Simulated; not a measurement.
## SnAs: what relativity and spin–orbit coupling change

```
Sn As
1.0
     0.00000    2.84050    2.84050
     2.84050    0.00000    2.84050
     2.84050    2.84050    0.00000
Sn As
1 1
Direct
  0.00000 0.00000 0.00000
  0.50000 0.50000 0.50000
```

Atoms are numbered in the order listed.

The cell is COD entry 9008723, as deposited and not checked against the literature; nothing was relaxed. It differs from other determinations.

One fixed cell is solved with PBE by PAW with the default files under different relativistic treatments. Pressure is positive in compression.

Numerical set-up: a Γ-centred 11×11×11 k mesh, Fermi–Dirac smearing of 0.05 eV, cutoff 420 eV, no spin polarisation.

```json
{"setting": "scalar-relativistic", "P (GPa)": "4.76", "lowest level at Γ above −25 eV, from the valence-band top or, without a gap, the Fermi level (eV)": "?"}
{"setting": "with spin–orbit coupling", "P (GPa)": "4.74", "lowest level at Γ above −25 eV, from the valence-band top or, without a gap, the Fermi level (eV)": "?"}
```

**Question.** Fill in "lowest level at Γ above −25 eV, from the valence-band top or, without a gap, the Fermi level (eV)" for the row "scalar-relativistic".

**Answer.** -21.67.

**Question.** Give the missing entry: row "with spin–orbit coupling", column "lowest level at Γ above −25 eV, from the valence-band top or, without a gap, the Fermi level (eV)".

**Answer.** -22.26.

Time and hardware: of two timed runs behind this (inputs of 2 atoms), the shorter took 14 s of wall time and the longer 22 s, on one thread (processor not recorded). The program was a development build.
